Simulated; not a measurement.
# Run times of several calculations on BP with Sb replacing P

BP with Sb replacing P, neutral cell. Cell: 54 atoms, space group F-43m, a = 9.614 Å, b = 9.614 Å, c = 9.614 Å, α = 60.00°, β = 60.00°, γ = 60.00°.

All runs are DFT with the program on 1 thread of Arm Neoverse V1 (aarch64; 8 cores open to the job, memory cap 3.0 GiB, no GPU), a shared host.

Task: Rank the runs by wall time, shortest first.
A. single point, PBE, 420 eV, 3×3×3 k-points, smearing 0.01 eV
B. relaxation of the ions, PBE, 420 eV, 3×3×3 k-points, smearing 0.01 eV
C. single point at relaxed positions, r2SCAN, 500 eV, 3×3×3 k-points, smearing 0.01 eV

Result: A (86 s, 1.2 GiB), C (2.8 min, 2.3 GiB), B (4.6 min, 1.2 GiB).
